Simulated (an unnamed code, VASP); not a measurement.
PbSe: VASP beside the unnamed code

```
Pb Se
1.0
     4.09620    0.00000    0.00000
    -2.04810    3.54741    0.00000
     0.00000    0.00000    3.90403
Pb Se
1 1
Cartesian
  0.0000 2.3649 0.0000
  2.0481 1.1825 1.9520
```

Alike in both runs: task relaxation of cell and atoms; functional PBEsol; k mesh 12 × 12 × 12; occupations gaussian, width 0.1 eV; no spin polarisation.

|  | VASP | unnamed code |
| --- | --- | --- |
| version | VASP 6.6.1 | unnamed code |
| potentials or method | VASP PAW PBE potentials, release 64 (Pb_d, Se) | scalar-relativistic, plane waves, PAW |
| plane-wave cutoff (eV) | 600 | 420 |
| valence electrons in the cell | 20 | 30 |

```tsv
	VASP	unnamed code	unnamed code less VASP
gap on the k mesh at the Fermi level, each at its own relaxed structure (eV)	none	none	-
relaxed volume (Å³/atom)	28.67	28.64	-0.025
relaxed cell length with the largest relative difference (Å)	3.884	3.880	-0.0034
```

A gap of «none» marks a metal or a gap that the smearing closes. The two sets of potentials don't hold the same shells in valence.

Caveats: the PAW data sets were made with another functional, which shifts forces and pressure a little (VASP). The runs have no spin-orbit coupling, so splittings on Pb are missing.

How long it took:

- unnamed code: 104 s of wall time on 1 thread (processor not recorded), started by `dft run input.yaml --threads 1 --pin off --max-ram 1331MiB --backend cpu --events-out ev --progress --plain --runs-dir out`.

Each time is that of a single run on a host shared with other jobs, which can slow it. The unnamed code's time covers its whole relaxation, of 4 steps. The unnamed code was a development build.
